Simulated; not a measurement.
The system is ScAs.

```xyz
2
Lattice="0.0000 2.7320 2.7320 2.7320 0.0000 2.7320 2.7320 2.7320 0.0000" Properties=species:S:1:pos:R:3 pbc="T T T"
As    2.7320    2.7320    2.7320
Sc    0.0000    0.0000    0.0000
```

| Property | Result |
| --- | --- |
| Program | unnamed code |
| Task | relaxation of cell and atoms |
| Functional | revPBE |
| Potentials or basis | built-in PAW |
| Cutoff | 420 eV (not typed: the program's choice for these potentials) |
| k mesh | 8 × 8 × 8 |
| Occupations | fermi-dirac, width 0.05 eV |
| Spin | no spin polarisation |

At the start: volume 20.39 Å³/atom.

**Question.** How do energy, volume and symmetry change on relaxing?

**Answer.** It ends after 5 steps and the volume is 21.05 Å³/atom (+3.2 %); space group Fm-3m (No. 225, to 0.05 Å).

The path:
| step | energy change (eV) | largest force (eV/Å) | volume (Å³) |
| --- | --- | --- | --- |
| 1 | 0.0000 | 0.0000 | 40.78 |
| 2 | -0.0059 | 0.0000 | 43.01 |
| 3 | -0.0108 | 0.0000 | 42.14 |
| 4 | -0.0109 | 0.0000 | 42.10 |
| 5 | -0.0111 | 0.0000 | 42.10 |

Final structure:
```
CELL_PARAMETERS angstrom
0.00000 2.76112 2.76112
2.76112 0.00000 2.76112
2.76112 2.76112 0.00000
ATOMIC_POSITIONS crystal
As 0.50000 0.50000 0.50000
Sc 0.00000 0.00000 0.00000
```

Caveat: the plane-wave basis is chosen anew once the cell has moved, so the energies of steps on either side of that aren't comparable; the PAW data sets come from PBE, with cores solved anew for the run's functional, which leaves a small shift of forces and pressure.

Cost: the revPBE cell relaxation behind this (2 atoms in its input) needed 1.6 s of wall time on 2 threads of AMD EPYC 9R45 (Zen 5), with a peak memory of 0.4 GiB. Command: `dft run input.yaml --threads 2 --pin off --max-ram 5632MiB --backend cpu --events-out ev --progress --plain --runs-dir out`. The host was shared, and the program was a development build.
